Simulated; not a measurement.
The elements of this relaxed crystal are hidden behind letters.

```
lattice vectors (Å)
   4.7364    0.0000    0.0000
   0.0000    4.7364    0.0000
   0.0000    0.0000    4.7364
fractional positions
X 0.1625 0.3375 0.6625
X 0.3375 0.6625 0.1625
X 0.6625 0.1625 0.3375
X 0.8375 0.8375 0.8375
Z 0.8709 0.6291 0.3709
Z 0.6291 0.3709 0.8709
Z 0.3709 0.8709 0.6291
Z 0.1291 0.1291 0.1291
```

The calculation used DFT PBE, scalar-relativistic, plane waves, PAW. Plane waves to 420 eV, an 8×8×8 mesh through Γ for the 8-atom cell and 0.01 eV Gaussian smearing; no spin polarisation.

```
Space group                              : P2_13 (No. 198)
Conventional cell                        : a = 4.736 Å
Volume per atom                          : 13.28 Å³
Density                                  : 8.07 g/cm³
Formation energy                         : −0.633 eV/atom
Gap on the 8×8×8 mesh of the 8-atom cell : 0.23 eV
```

Energies are uncorrected and count from the elements' standard states at the same level.

**Question.** X is a p-block element of period 3 and Z is a d-block element of period 5. Which elements are they?

**Answer.** X = Si, Z = Ru, so the formula is SiRu, here in the FeSi (B20) type. Density times volume gives a mean mass of 8.07 × 13.28/1.6605 = 64.5 u per atom, and this set has 64.6 u. Around Si lie 4 Ru at 2.39–2.43 Å, 3 Ru at 2.72 Å and 6 Si at 2.94 Å; Ru has 4 Si at 2.39–2.43 Å, 3 Si at 2.72 Å and 6 Ru at 2.90 Å. Other sets within the hints have nearly the same mass, so mass alone doesn't settle it; this one was computed.

Kohn–Sham gaps at this level usually fall short of measured ones. A later test with randomly moved atoms came back to the same energy, though modes that don't fit the test's cell weren't probed.

Wall-clock times with 8 atoms in the input, where recorded: PBE single point, 2.5 s; PBE cell relaxation (2 runs), 11 to 26 s each. They ran on one thread of Intel Xeon Platinum 8488C (Sapphire Rapids). Launch command: `dft run input.yaml --threads 1 --pin off --max-ram 2560MiB --backend cpu --events-out ev --progress --plain --runs-dir out`. This isn't a like-for-like benchmark. The hosts were shared, so the times are rough. The program was a development build.
